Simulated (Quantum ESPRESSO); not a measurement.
# TiPd (Pm-3m) in Quantum ESPRESSO: equation of state, part 2 of 2

Quantum ESPRESSO 7.5.

### Step 5. Single point, PBEsol, 16.08 Å³/atom

pw.in reads:

```
&CONTROL
  calculation = 'scf'
  prefix = 'pwscf'
  outdir = './tmp'
  pseudo_dir = './pseudo'
  tprnfor = .true.
  tstress = .true.
  disk_io = 'nowf'
/
&SYSTEM
  ibrav = 0
  nat = 2
  ntyp = 2
  ecutwfc = 45
  ecutrho = 360
  nbnd = 21
  occupations = 'smearing'
  smearing = 'fd'
  degauss = 0.00367493
/
&ELECTRONS
  conv_thr = 4d-10
  electron_maxstep = 120
  mixing_beta = 0.5
/
ATOMIC_SPECIES
Pd   106.4200 pd_pbesol_v1.4.uspp.F.UPF
Ti    47.8670 ti_pbesol_v1.4.uspp.F.UPF
CELL_PARAMETERS angstrom
   3.1800000000    0.0000000000    0.0000000000
   0.0000000000    3.1800000000    0.0000000000
   0.0000000000    0.0000000000    3.1800000000
ATOMIC_POSITIONS crystal
Pd     0.0000000000    0.0000000000    0.0000000000
Ti     0.5000000000    0.5000000000    0.5000000000
K_POINTS automatic
8 8 8 0 0 0
```

Potentials or basis: GBRV 1.5 PBEsol.

Started as:

```sh
$ OMP_NUM_THREADS=1 mpirun -n 2 pw.x -nk 2 -in pw.in > pw.out
```

pw.out:

```text
This program is part of the open-source Quantum ESPRESSO suite
     for quantum simulation of materials; please cite
         "P. Giannozzi et al., J. Phys.:Condens. Matter 21 395502 (2009);
         "P. Giannozzi et al., J. Phys.:Condens. Matter 29 465901 (2017);
         "P. Giannozzi et al., J. Chem. Phys. 152 154105 (2020);
     in publications or presentations arising from this work. More details at

     Message from routine setup:
     using ibrav=0 with symmetry is DISCOURAGED, use correct ibrav instead

     K-points division:     npool     =       2
     Subspace diagonalization in iterative solution of the eigenvalue problem:
     a serial algorithm will be used

     G-vector sticks info
     --------------------
     sticks:   dense  smooth     PW     G-vecs:    dense   smooth      PW
     Sum        1041     517    177                25173     8829    1647

     Using Slab Decomposition

     bravais-lattice index     =            0
     lattice parameter (alat)  =       6.0093  a.u.
     unit-cell volume          =     217.0091 (a.u.)^3
     number of atoms/cell      =            2
     number of atomic types    =            2
     number of electrons       =        28.00
     number of Kohn-Sham states=           21
     kinetic-energy cutoff     =      45.0000  Ry
     charge density cutoff     =     360.0000  Ry
     scf convergence threshold =      4.0E-10
     mixing beta               =       0.5000
     number of iterations used =            8  plain     mixing
     Exchange-correlation= SLA  PW   PSX  PSC
                           (   1   4  10   8   0   0   0)

     celldm(1)=   6.009329  celldm(2)=   0.000000  celldm(3)=   0.000000
     celldm(4)=   0.000000  celldm(5)=   0.000000  celldm(6)=   0.000000

     crystal axes: (cart. coord. in units of alat)
               a(1) = (   1.000000   0.000000   0.000000 )
               a(2) = (   0.000000   1.000000   0.000000 )
               a(3) = (   0.000000   0.000000   1.000000 )

     reciprocal axes: (cart. coord. in units 2 pi/alat)
               b(1) = (  1.000000  0.000000  0.000000 )
               b(2) = (  0.000000  1.000000  0.000000 )
               b(3) = (  0.000000  0.000000  1.000000 )

     PseudoPot. # 1 for Pd read from file:
     pd_pbesol_v1.4.uspp.F.UPF
[... 25 lines left out ...]

     atomic species   valence    mass     pseudopotential
     Pd               16.00   106.42000     Pd( 1.00)
     Ti               12.00    47.86700     Ti( 1.00)

     48 Sym. Ops., with inversion, found

   Cartesian axes

     site n.     atom                  positions (alat units)
         1        Pd     tau(   1) = (   0.0000000   0.0000000   0.0000000  )
         2        Ti     tau(   2) = (   0.5000000   0.5000000   0.5000000  )

     number of k points=    35  Fermi-Dirac smearing, width (Ry)=  0.0037
                       cart. coord. in units 2pi/alat
        k(    1) = (   0.0000000   0.0000000   0.0000000), wk =   0.0039062
        k(    2) = (   0.0000000   0.0000000   0.1250000), wk =   0.0234375
        k(    3) = (   0.0000000   0.0000000   0.2500000), wk =   0.0234375
        k(    4) = (   0.0000000   0.0000000   0.3750000), wk =   0.0234375
        k(    5) = (   0.0000000   0.0000000  -0.5000000), wk =   0.0117188
        k(    6) = (   0.0000000   0.1250000   0.1250000), wk =   0.0468750
[... 27 lines left out ...]
        k(   34) = (   0.3750000  -0.5000000  -0.5000000), wk =   0.0234375
        k(   35) = (  -0.5000000  -0.5000000  -0.5000000), wk =   0.0039062

     Dense  grid:    25173 G-vectors     FFT dimensions: (  40,  40,  40)

     Smooth grid:     8829 G-vectors     FFT dimensions: (  25,  25,  25)

     Check: negative core charge=   -0.000008

     Initial potential from superposition of free atoms

     starting charge      26.5000, renormalised to      28.0000

     negative rho (up, down):  7.607E-02 0.000E+00
     Starting wfcs are   22 randomized atomic wfcs

     Self-consistent Calculation

     iteration #  1     ecut=    45.00 Ry     beta= 0.50
     Davidson diagonalization with overlap
     ethr =  1.00E-02,  avg # of iterations =  2.9

     negative rho (up, down):  6.912E-02 0.000E+00
[... 157 lines left out ...]
     iteration # 19     ecut=    45.00 Ry     beta= 0.50
     Davidson diagonalization with overlap
     ethr =  8.67E-12,  avg # of iterations =  1.8

     negative rho (up, down):  7.529E-02 0.000E+00

     End of self-consistent calculation

          k = 0.0000 0.0000 0.0000 (  1141 PWs)   bands (ev):

   -41.0046 -34.4700 -34.4700 -34.4700 -17.2584 -17.2584 -17.2584   8.9728
    11.2190  11.2190  13.3100  13.3100  13.3100  16.7504  16.7504  18.4241
    18.4241  18.4241  24.2564  24.2564  24.2564
[... 195 lines left out ...]
   -40.9654 -34.5055 -34.5055 -34.4986 -17.3873 -17.3873 -17.3645  11.8262
    12.0218  12.0218  13.4610  14.4315  14.8044  14.8044  15.2283  18.3264
    18.6054  22.7368  22.7368  23.0521  24.2512

          k =-0.5000-0.5000-0.5000 (  1088 PWs)   bands (ev):

   -40.9634 -34.5048 -34.5048 -34.5048 -17.3864 -17.3864 -17.3864  11.9643
    11.9643  11.9643  14.4380  14.4380  14.6194  14.6194  14.6194  18.6141
    18.6141  23.0041  24.4719  24.4719  24.4719

     the Fermi energy is    16.2751 ev

!    total energy              =    -317.85481353 Ry
     estimated scf accuracy    <          7.3E-11 Ry
     smearing contrib. (-TS)   =      -0.00213066 Ry
     internal energy E=F+TS    =    -317.85268287 Ry

     The total energy is F=E-TS. E is the sum of the following terms:
     one-electron contribution =     -90.96451337 Ry
     hartree contribution      =      62.15710975 Ry
     xc contribution           =     -48.94153622 Ry
     ewald contribution        =    -240.10374302 Ry

     convergence has been achieved in  19 iterations

     negative rho (up, down):  7.529E-02 0.000E+00

     Forces acting on atoms (cartesian axes, Ry/au):

     atom    1 type  1   force =     0.00000000    0.00000000    0.00000000
     atom    2 type  2   force =     0.00000000    0.00000000    0.00000000

     Total force =     0.000000     Total SCF correction =     0.000000

     Computing stress (Cartesian axis) and pressure

     negative rho (up, down):  7.529E-02 0.000E+00
          total   stress  (Ry/bohr**3)                   (kbar)     P=      -69.73
  -0.00047399   0.00000000   0.00000000          -69.73        0.00        0.00
   0.00000000  -0.00047399   0.00000000            0.00      -69.73        0.00
   0.00000000   0.00000000  -0.00047399            0.00        0.00      -69.73

=------------------------------------------------------------------------------=
   JOB DONE.
=------------------------------------------------------------------------------=
```

Wall time 12 s (2 MPI ranks of Arm Neoverse V2, shared host); peak memory 0.2 GiB.

What came out:

| Quantity | Value |
| --- | --- |
| Free energy | -4324.6351 eV |
| Pressure | -7.0 GPa |
| Band gap on the k mesh | none (metal or under the smearing width) |

### Step 6. Single point, PBEsol, 16.40 Å³/atom

pw.in: that of step 5 with these lines changed.

```diff
@@ -29,5 +29,5 @@
 CELL_PARAMETERS angstrom
-   3.1800000000    0.0000000000    0.0000000000
-   0.0000000000    3.1800000000    0.0000000000
-   0.0000000000    0.0000000000    3.1800000000
+   3.2010602164    0.0000000000    0.0000000000
+   0.0000000000    3.2010602164    0.0000000000
+   0.0000000000    0.0000000000    3.2010602164
 ATOMIC_POSITIONS crystal
```

Potentials or basis: GBRV 1.5 PBEsol.

Started as:

```sh
$ OMP_NUM_THREADS=1 mpirun -n 2 pw.x -nk 2 -in pw.in > pw.out
```

Run time: 13 s. Hardware: 2 MPI ranks of Arm Neoverse V2, shared host; peak memory 0.2 GiB.

Results (log left out):

- Free energy: -4324.6024 eV
- Pressure: -9.6 GPa
- Band gap on the k mesh: none (metal or under the smearing width)

### Step 7. Single point, PBEsol, 16.72 Å³/atom

pw.in: that of step 6 with these lines changed.

```diff
@@ -29,5 +29,5 @@
 CELL_PARAMETERS angstrom
-   3.2010602164    0.0000000000    0.0000000000
-   0.0000000000    3.2010602164    0.0000000000
-   0.0000000000    0.0000000000    3.2010602164
+   3.2218469041    0.0000000000    0.0000000000
+   0.0000000000    3.2218469041    0.0000000000
+   0.0000000000    0.0000000000    3.2218469041
 ATOMIC_POSITIONS crystal
```

Started as:

```sh
$ OMP_NUM_THREADS=1 mpirun -n 2 pw.x -nk 2 -in pw.in > pw.out
```

Run time: 18 s. Hardware: 2 MPI ranks of Arm Neoverse V2, shared host; peak memory 0.2 GiB.

Results (log left out):

```
Free energy            : -4324.5598 eV
Pressure               : -11.9 GPa
Band gap on the k mesh : none (metal or under the smearing width)
```

### Step 8. Single point, PBEsol, 17.04 Å³/atom

pw.in: that of step 7 with these lines changed.

```diff
@@ -29,5 +29,5 @@
 CELL_PARAMETERS angstrom
-   3.2218469041    0.0000000000    0.0000000000
-   0.0000000000    3.2218469041    0.0000000000
-   0.0000000000    0.0000000000    3.2218469041
+   3.2423687753    0.0000000000    0.0000000000
+   0.0000000000    3.2423687753    0.0000000000
+   0.0000000000    0.0000000000    3.2423687753
 ATOMIC_POSITIONS crystal
```

Started as:

```sh
$ OMP_NUM_THREADS=1 mpirun -n 2 pw.x -nk 2 -in pw.in > pw.out
```

Wall time 15 s (2 MPI ranks of Arm Neoverse V2, shared host); peak memory 0.2 GiB.

Results (log left out):

```yaml
Free_energy: -4324.5084 eV
Pressure: -14.0 GPa
Band_gap_on_the_k_mesh: none (metal or under the smearing width)
```

### Step 9. Equation of state, PBEsol

Potentials or basis: GBRV 1.5 PBEsol.

No new run: the results of the series are fitted here.

What came out:

* Equilibrium volume: 15.39 Å³/atom
* Bulk modulus: 171 GPa
* Pressure derivative of the bulk modulus: 4.6

Energy against volume, from the lowest point:
```csv
volume (Å³/atom),energy (meV/atom)
15.114,2.63
15.436,0.00
15.757,4.44
16.079,15.14
16.400,31.44
16.722,52.75
17.043,78.47
```
